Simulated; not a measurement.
# MoPt (P-6m2) in the unnamed code: convergence with scf convergence dr2 threshold

Aim: find how far scf convergence dr2 threshold must go before the results for MoPt settle, at r2SCAN. This setting moves, with any that are tied to it; all else stays.

Everything below comes from runs of the unnamed code. Logs are shortened: lines on timing, memory, paths and dates and some standing lists are left out, and cuts for length are marked.

## Step 1: The structure

Symmetry: P-6m2, No. 187, hexagonal system. The conventional cell has a = 2.821 Å, b = 2.821 Å, c = 4.527 Å, α = 90.00°, β = 90.00°, γ = 120.00°. Pt (site symmetry -6m2) has 6 Mo at 2.79 Å and 6 Pt at 2.82 Å as nearest neighbours. Around Mo (site symmetry -6m2) lie 6 Pt at 2.79 Å and 6 Mo at 2.82 Å.

The cell comes from a database or a generator and needn't be the stable form of this composition.

## Step 2: With scf convergence dr2 threshold 0.01

Input file input.yaml:

```yaml
crystal:
  lattice:
    - [2.8214747274, 0.0, 0.0]
    - [-1.4107373637, 2.44346879, 0.0]
    - [0.0, 0.0, 4.527088]
  atoms:
    - { symbol: Pt, position: [0.3333333333, 0.6666666667, 0.5] }
    - { symbol: Mo, position: [0.6666666667, 0.3333333333, 0.0] }
hamiltonian:
  xc: r2scan
  pseudopotentials: { kind: paw, source: jth }
kpoints:
  mp_grid: { grid: [9, 9, 5] }
scf:
  occupations: { method: cold, width: 0.05 }
  convergence: { dr2_threshold: 0.01 }
output:
  forces: true
  stress: true
  eigenvalues: true
```

Potentials or basis: JTH PAW.

On the command line:

```console
dft run input.yaml --threads 2 --pin off --max-ram 5632MiB --backend cpu --events-out ev --progress --plain --runs-dir out
```

Run time: 13 s. Hardware: 2 threads of Arm Neoverse V2, shared host; peak memory 0.78 GiB.

Results:

```
Free energy            : -15144.8761 eV
Pressure               : -5.1 GPa
Band gap on the k mesh : none (metal or under the smearing width)
```

## Step 3: With scf convergence dr2 threshold 0.001

Edit input.yaml of step 2 so:

```diff
@@ -15,3 +15,3 @@
   occupations: { method: cold, width: 0.05 }
-  convergence: { dr2_threshold: 0.01 }
+  convergence: { dr2_threshold: 0.001 }
 output:
```

Potentials or basis: JTH PAW.

On the command line:

```console
dft run input.yaml --threads 2 --pin off --max-ram 5632MiB --backend cpu --events-out ev --progress --plain --runs-dir out
```

Wall time 13 s (2 threads of Arm Neoverse V2, shared host); peak memory 0.78 GiB.

Results:

```yaml
Free_energy: -15144.8791 eV
Pressure: -5.2 GPa
Band_gap_on_the_k_mesh: none (metal or under the smearing width)
```

## Step 4: With scf convergence dr2 threshold 0.0001

Edit input.yaml of step 3 so:

```diff
@@ -15,3 +15,3 @@
   occupations: { method: cold, width: 0.05 }
-  convergence: { dr2_threshold: 0.001 }
+  convergence: { dr2_threshold: 0.0001 }
 output:
```

On the command line:

```console
dft run input.yaml --threads 2 --pin off --max-ram 5632MiB --backend cpu --events-out ev --progress --plain --runs-dir out
```

It took 13 s on 2 threads of Arm Neoverse V2, shared host; peak memory 0.79 GiB.

Results:

```yaml
Free_energy: -15144.8793 eV
Pressure: -5.3 GPa
Band_gap_on_the_k_mesh: none (metal or under the smearing width)
```

## Step 5: With scf convergence dr2 threshold 1e-05

Edit input.yaml of step 4 so:

```diff
@@ -15,3 +15,3 @@
   occupations: { method: cold, width: 0.05 }
-  convergence: { dr2_threshold: 0.0001 }
+  convergence: { dr2_threshold: 1.0e-05 }
 output:
```

On the command line:

```console
dft run input.yaml --threads 2 --pin off --max-ram 5632MiB --backend cpu --events-out ev --progress --plain --runs-dir out
```

Wall time 12 s (2 threads of Arm Neoverse V2, shared host); peak memory 0.78 GiB.

What came out:

```yaml
Free_energy: -15144.8793 eV
Pressure: -5.3 GPa
Band_gap_on_the_k_mesh: none (metal or under the smearing width)
```

## Step 6: With scf convergence dr2 threshold 1e-06

Edit input.yaml of step 5 so:

```diff
@@ -15,3 +15,3 @@
   occupations: { method: cold, width: 0.05 }
-  convergence: { dr2_threshold: 1.0e-05 }
+  convergence: { dr2_threshold: 1.0e-06 }
 output:
```

Potentials or basis: JTH PAW.

On the command line:

```console
dft run input.yaml --threads 2 --pin off --max-ram 5632MiB --backend cpu --events-out ev --progress --plain --runs-dir out
```

Wall time 13 s (2 threads of Arm Neoverse V2, shared host); peak memory 0.78 GiB.

Results (log left out):

```
Free energy            : -15144.8793 eV
Pressure               : -5.3 GPa
Band gap on the k mesh : none (metal or under the smearing width)
```

## Step 7: With scf convergence dr2 threshold 1e-07

Edit input.yaml of step 6 so:

```diff
@@ -15,3 +15,3 @@
   occupations: { method: cold, width: 0.05 }
-  convergence: { dr2_threshold: 1.0e-06 }
+  convergence: { dr2_threshold: 1.0e-07 }
 output:
```

On the command line:

```console
dft run input.yaml --threads 2 --pin off --max-ram 5632MiB --backend cpu --events-out ev --progress --plain --runs-dir out
```

Wall time 12 s (2 threads of Arm Neoverse V2, shared host); peak memory 0.78 GiB.

It converged, with:

```yaml
Free_energy: -15144.8793 eV
Pressure: -5.3 GPa
Band_gap_on_the_k_mesh: none (metal or under the smearing width)
```

## Step 8: With scf convergence dr2 threshold 1e-09

Edit input.yaml of step 7 so:

```diff
@@ -15,3 +15,3 @@
   occupations: { method: cold, width: 0.05 }
-  convergence: { dr2_threshold: 1.0e-07 }
+  convergence: { dr2_threshold: 1.0e-09 }
 output:
```

On the command line:

```console
dft run input.yaml --threads 2 --pin off --max-ram 5632MiB --backend cpu --events-out ev --progress --plain --runs-dir out
```

Run time: 13 s. Hardware: 2 threads of Arm Neoverse V2, shared host; peak memory 0.78 GiB.

Results (log left out):

| Item | Value |
| --- | --- |
| Free energy | -15144.8793 eV |
| Pressure | -5.3 GPa |
| Band gap on the k mesh | none (metal or under the smearing width) |

## Step 9: With scf convergence dr2 threshold 1e-11

Edit input.yaml of step 8 so:

```diff
@@ -15,3 +15,3 @@
   occupations: { method: cold, width: 0.05 }
-  convergence: { dr2_threshold: 1.0e-09 }
+  convergence: { dr2_threshold: 1.0e-11 }
 output:
```

Potentials or basis: JTH PAW.

On the command line:

```console
dft run input.yaml --threads 2 --pin off --max-ram 5632MiB --backend cpu --events-out ev --progress --plain --runs-dir out
```

Output:

```text
Warning: the checks of this Pt dataset prove no rule for summing its radial tables, as where they were carried onto another mesh than they were made on, and Gregory's rule is taken, under which a leading mesh point left out moves its sums only by what lay on the interval it spanned. That does not make them correct, and they differ from Quantum ESPRESSO's on this file; a re-export a fraction of a mesh step off can move them. hamiltonian.pseudopotentials.radial_quadrature: simpson_from_first_knot sums it by `pw.x`'s rule; on a PAW file no value gives `pw.x`'s numbers. What more to know: hamiltonian.pseudopotentials.radial_quadrature, in the input reference
Warning: the checks of this Mo dataset prove no rule for summing its radial tables, as where they were carried onto another mesh than they were made on, and Gregory's rule is taken, under which a leading mesh point left out moves its sums only by what lay on the interval it spanned. That does not make them correct, and they differ from Quantum ESPRESSO's on this file; a re-export a fraction of a mesh step off can move them. hamiltonian.pseudopotentials.radial_quadrature: simpson_from_first_knot sums it by `pw.x`'s rule; on a PAW file no value gives `pw.x`'s numbers. What more to know: hamiltonian.pseudopotentials.radial_quadrature, in the input reference
Warning: RAYON_NUM_THREADS=2 ignored (pool sized by the plan → 2); use --threads N
Engine: dft, aarch64-unknown-linux-gnu
Pseudopotentials: kind: paw
Pseudopotential: Pt, paw, valence charge 10, recommended cutoff 750 eV (normal), Pt.paw
Pseudopotential: Mo, paw, valence charge 14, recommended cutoff 1800 eV (normal), Mo.paw
Functional definition: r2SCAN
  parameter k0 = 0.174
  parameter k1 = 0.065
  parameter a1 = 4.9479
  exchange = r2scan_x(k0 = k0, k1 = k1, a1 = a1)
  correlation = r2scan_c
Crystal: 2 atoms, lattice volume = 31.211 Å³
Basis set: ecut = 1800 eV, 5395 PW (Γ), exchange–correlation on 160×160×256 points (64 copies of the dense FFT grid, shifted against one another)
Bands: 16, of which v1, the nominal top of the filled ones, is band 12 counted from 1 (11 counted from 0)
Symmetry: 12 space group operations
Space group: P-6m2 (ITA 187), of the structure as read, at distance tolerance 3.1e-5 Å
k-points: 36 of 405 (time reversal used)
Non-local potential: Pt, projectors of the file, l = 0: 2, l = 1: 2, l = 2: 2
Non-local potential: Mo, projectors of the file, l = 0: 2, l = 1: 2, l = 2: 2
PAW form: soft (Blöchl's): semilocal exchange-correlation on the pseudo side does not see the compensation charge
PAW frozen core: Pt, regenerated for the run's functional (the file was generated under x = pbe(κ = 0.804, μ = 0.2195149727645171), c = pbe(β = 0.06672455060314922))
[... 26 lines left out ...]
Stability not checked: this state was not tested for a lower state beside it, because cold or Methfessel-Paxton smearing, or corrected tetrahedra, fill the levels in a way that the test cannot read (fill_not_monotonic; see scf.lower_state_search)
Free energy (F): -15144.879270 eV
Harris-Foulkes:  -15144.879270 eV  (|F-HF|=3.64e-12)
Internal energy: -15144.877515 eV  (E = F + TS)
E sigma→0 (E₀):  -15144.878685 eV
Entropy (-TS):   -0.001755 eV (-0.877 meV/atom)
Fermi energy:    18.900714 eV
--- Per-component energies (eV) ---
  E_band       = 51.749321
  E_kinetic    = 480.063277
  E_local      = -1151.582169  (includes V_loc(G=0)·N_el)
  E_nonlocal   = 646.773543
  E_hartree    = 367.512824
  E_xc         = -174.885090
  E_vxc        = -248.213089  (∫ρ·V_xc dr)
  E_paw        = -12890.788671  (= ΣΔE_a)
  E_vpaw       = -428.417945  (= ΣTr[D̂ρ^β])
  E_aug_tail   = 0.000025  (compensation charges beyond the density's cutoff)
  E_vtau       = 18.100042  (kinetic-family band-sum trace: ∫τ·v_τ [+ j·A + Jᵃ·Aᵃ] dr)
  E_ewald      = -2422.632805
  E_core_change = 0.661552  (= ΣΔE_core)
  E_smearing   = -0.001755  (= −TS)
  E_closure    = 0.000000  (closes the sum)
  Σ components = -15144.879270   (vs F -15144.879270, Δ=0.00e0)
--- Forces (eV/Å), atoms counted from 1 ---
  atom   1  Pt     0.00000000     0.00000000     0.00000000
  atom   2  Mo     0.00000000    -0.00000000     0.00000000
  max |Σ_I F_I| component: 5.55e-17 eV/Å
--- Stress (GPa, compression-positive) ---
       -5.041325       0.000000       0.000000
        0.000000      -5.041325       0.000000
        0.000000       0.000000      -5.841752
  P = ⅓ Tr σ = -5.3081 GPa (-53.081 kbar)
--- Band table (eV; the first three rows and the last of 36) ---
  k-point 0: bands = ["-44.1743", "-17.6138", "-16.8464", "-16.8464", "9.4563", "12.3756", "15.1205", "15.1205", "16.4096", "16.4861", "16.4861", "18.2937", "18.2937", "19.3218", "21.2580", "21.2580"]
  k-point 1: bands = ["-44.1738", "-17.6227", "-16.8465", "-16.8465", "9.8190", "12.5329", "15.0617", "15.0617", "16.0572", "16.3957", "16.3957", "18.2302", "18.5285", "18.5285", "21.2634", "21.2634"]
  k-point 2: bands = ["-44.1730", "-17.6370", "-16.8468", "-16.8468", "10.5538", "12.9871", "14.9372", "14.9909", "14.9909", "16.2267", "16.2267", "17.0422", "18.9778", "18.9778", "21.1912", "21.1912"]
  k-point 35: bands = ["-43.9865", "-17.6046", "-17.6029", "-17.4334", "13.6323", "13.7338", "13.9382", "14.4815", "14.7936", "17.2391", "17.9364", "18.5046", "19.2824", "21.1400", "25.6703", "26.0394"]
```

Wall time 14 s (2 threads of Arm Neoverse V2, shared host); peak memory 0.79 GiB.

Results:

| Property | Result |
| --- | --- |
| Free energy | -15144.8793 eV |
| Pressure | -5.3 GPa |
| Band gap on the k mesh | none (metal or under the smearing width) |

## Step 10: The series at a glance

| scf convergence dr2 threshold | energy less the tightest run, at zero smearing (meV/atom) | pressure (GPa) | SCF cycles | CPU time (s) | peak memory (GiB) |
| --- | --- | --- | --- | --- | --- |
| 0.01 | 1.59 | -5.07 | 7 | 26 | 0.78 |
| 0.001 | 0.11 | -5.24 | 9 | 26 | 0.78 |
| 0.0001 | 0.01 | -5.29 | 10 | 25 | 0.79 |
| 1e-05 | 0.00 | -5.31 | 11 | 24 | 0.78 |
| 1e-06 | 0.00 | -5.31 | 12 | 26 | 0.78 |
| 1e-07 | 0.00 | -5.31 | 12 | 23 | 0.78 |
| 1e-09 | 0.00 | -5.31 | 14 | 25 | 0.78 |
| 1e-11 | 0.00 | -5.31 | 16 | 28 | 0.79 |

Against the tightest run, the energy stays within 1 meV/atom from 0.001 on; the pressure stays within 0.1 GPa from 0.001 on. The tightest run that finished is the yardstick and may itself not be fully converged.
